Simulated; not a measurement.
LaP: the effect of functional

The system is LaP.

```
La P
1.0
     0.00000    3.01250    3.01250
     3.01250    0.00000    3.01250
     3.01250    3.01250    0.00000
La P
1 1
Direct
  0.00000 0.00000 0.00000
  0.50000 0.50000 0.50000
```

Alike in all runs:

| Property | Result |
| --- | --- |
| Program | unnamed code |
| Potentials or basis | built-in PAW |
| k mesh | 5 × 5 × 5 |
| Occupations | fermi-dirac, width 0.05 eV |
| Spin | no spin polarisation |

One run gave: gap on the mesh none; pressure -3.2 GPa. Which functional did it use?
A. PBE0
B. r2SCAN0
C. HSE06
D. LDA
E. PBEsol

D.

```csv
functional,cutoff,gap on the mesh (eV),pressure (GPa)
LDA,420 eV (not typed: the program's choice for these potentials),none,-3.2
PBEsol,420 eV (not typed: the program's choice for these potentials),none,-1.7
r2SCAN,500 eV (not typed: the program's choice for these potentials),0.16,2.1
HSE06,420 eV (not typed: the program's choice for these potentials),0.22,1.1
PBE0,420 eV (not typed: the program's choice for these potentials),0.83,1.2
r2SCAN0,500 eV (not typed: the program's choice for these potentials),1.01,1.9
```

Caveats: some runs use coarse meshes; spin-orbit coupling is left out, which moves the levels of the heavy elements; the PAW data sets come from PBE, with cores solved anew for the run's functional, which leaves a small shift of forces and pressure; the magnetic or orbital state may not be the lowest (some runs); the thresholds are loose for stress (some runs); the k mesh misses the band edges, so the gap on the mesh is wider than the one along the path (some runs); odd divisions of the mesh miss points on the zone boundary, where band edges often lie, so the gap on the mesh can be too wide (some runs).

A gap of «none» marks a metal or a gap under the smearing width.

Runs at the PBE level aren't shown here.

Wall time of the runs with 2 atoms in the input: PBEsol band structure, 1.4 s; LDA band structure, 2 s; r2SCAN band structure, 3.4 s; PBE0 single point, 22 s; r2SCAN0 single point, 28 s; HSE06 band structure, 3.5 min. They ran on 2 threads of Arm Neoverse V1. Launch command: `dft run input.yaml --threads 2 --pin off --max-ram 5632MiB --backend cpu --events-out ev --progress --plain --runs-dir out`. Each time covers all that its run computed. The hosts were shared, so the times are rough. The program was a development build.
